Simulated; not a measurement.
Wanted: the native input for a run.

| Property | Result |
| --- | --- |
| Task | band structure |
| Functional | PBE |
| Potentials or basis | built-in PAW |
| Cutoff | 420 eV (not typed: the program's choice for these potentials) |
| k mesh | 6 × 6 × 5 |
| Occupations | fermi-dirac, width 0.05 eV |
| Spin | no spin polarisation |
| Path | [["G", "M", "K", "G", "A", "L", "H", "A"], ["L", "M"], ["K", "H"]] |
| Points for each segment of the path | 10 |

SiO2:

```
Si O
1.0
     4.91497    0.00000    0.00000
    -2.45748    4.25649    0.00000
     0.00000    0.00000    5.43130
Si O
3 6
Direct
  0.46891 0.00000 0.33333
  0.00000 0.46891 0.66667
  0.53109 0.53109 0.00000
  0.85583 0.58661 0.88178
  0.73078 0.14417 0.54844
  0.41339 0.26922 0.21511
  0.14417 0.73078 0.45156
  0.58661 0.85583 0.11822
  0.26922 0.41339 0.78489
```

The cell comes from a database or a generator and needn't be the stable form of this composition.

The input as run:

input.yaml

```yaml
crystal:
  lattice:
    - [4.9149661767, 0.0, 0.0]
    - [-2.4574830884, 4.2564855678, 0.0]
    - [0.0, 0.0, 5.43130114]
  atoms:
    - { symbol: Si, position: [0.46891141, 0.0, 0.3333333333] }
    - { symbol: Si, position: [0.0, 0.46891141, 0.6666666667] }
    - { symbol: Si, position: [0.53108859, 0.53108859, 0.0] }
    - { symbol: O, position: [0.85582882, 0.58660571, 0.8817756867] }
    - { symbol: O, position: [0.73077689, 0.14417118, 0.5484423533] }
    - { symbol: O, position: [0.41339429, 0.26922311, 0.21510902] }
    - { symbol: O, position: [0.14417118, 0.73077689, 0.4515576467] }
    - { symbol: O, position: [0.58660571, 0.85582882, 0.1182243133] }
    - { symbol: O, position: [0.26922311, 0.41339429, 0.78489098] }
hamiltonian:
  xc: pbe
  pseudopotentials: { kind: paw }
kpoints:
  mp_grid: { grid: [6, 6, 5] }
  band_path:
    path:
      - [[0.0, 0.0, 0.0], [0.5, 0.0, 0.0], [0.3333333333, 0.3333333333, 0.0], [0.0, 0.0, 0.0], [0.0, 0.0, 0.5], [0.5, 0.0, 0.5], [0.3333333333, 0.3333333333, 0.5], [0.0, 0.0, 0.5]]
      - [[0.5, 0.0, 0.5], [0.5, 0.0, 0.0]]
      - [[0.3333333333, 0.3333333333, 0.0], [0.3333333333, 0.3333333333, 0.5]]
    npoints: 10
scf:
  occupations: { method: fermi_dirac, width: 0.05 }
  n_extra_bands: 22
output:
  forces: true
  stress: true
  eigenvalues: true
  fatbands: false
  write_density: true
  write_potential: true
  elf: true
  volumetric_format: npy
```

Potentials or basis: built-in PAW.

The run is started by

```sh
$ dft run input.yaml --threads 4 --pin off --max-ram 11264MiB --backend cpu --events-out ev --progress --plain --runs-dir out
```

It gave:

```json
{
  "Pressure": "5.5 GPa",
  "Largest force": "0.285 eV/Å",
  "Band gap on the k mesh": "5.95 eV, indirect (least direct gap 6.25 eV)",
  "Band gap along the path": "5.95 eV, indirect (least direct gap 6.23 eV)"
}
```

Caveat: the pressure holds a Pulay correction of +0.6 GPa for the finite cutoff.

It took 13 s on 4 threads of Arm Neoverse V2, on a shared host, peak memory 0.58 GiB.
